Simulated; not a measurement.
The system is Y2C.

```xyz
3
Lattice="1.8124 1.0464 5.9880 -1.8124 1.0464 5.9880 0.0000 -2.0928 5.9880" Properties=species:S:1:pos:R:3 pbc="T T T"
Y     0.0000    0.0000   13.3305
Y     0.0000    0.0000    4.6335
C     0.0000    0.0000    0.0000
```

Program: an electronic-structure code. Alike in all runs: task projected density of states; potentials or basis built-in PAW; no spin polarisation; cell as given; k mesh 5 × 5 × 5; smearing fermi-dirac 0.05 eV. Hardware: 2 threads of Arm Neoverse V2 (shared host).

Task: Order these runs on this cell by their wall time, lowest first.
A. level r2SCAN; cutoff (eV) 500; mesh quality coarse
B. level PBEsol; cutoff (eV) 420; mesh quality coarse
C. level r2SCAN0; cutoff (eV) 500; mesh quality not flagged
D. level HSE06; cutoff (eV) 420; mesh quality coarse

Result: B (1.9 s), A (4.7 s), D (26 s), C (54 s).

Caveats: some runs use coarse meshes; the density of states is complete only up to the lowest level of the last band computed; odd divisions of the mesh miss points on the zone boundary, where band edges often lie, so the gap on the mesh can be too wide (some runs).

Not every run made on this cell is shown here.
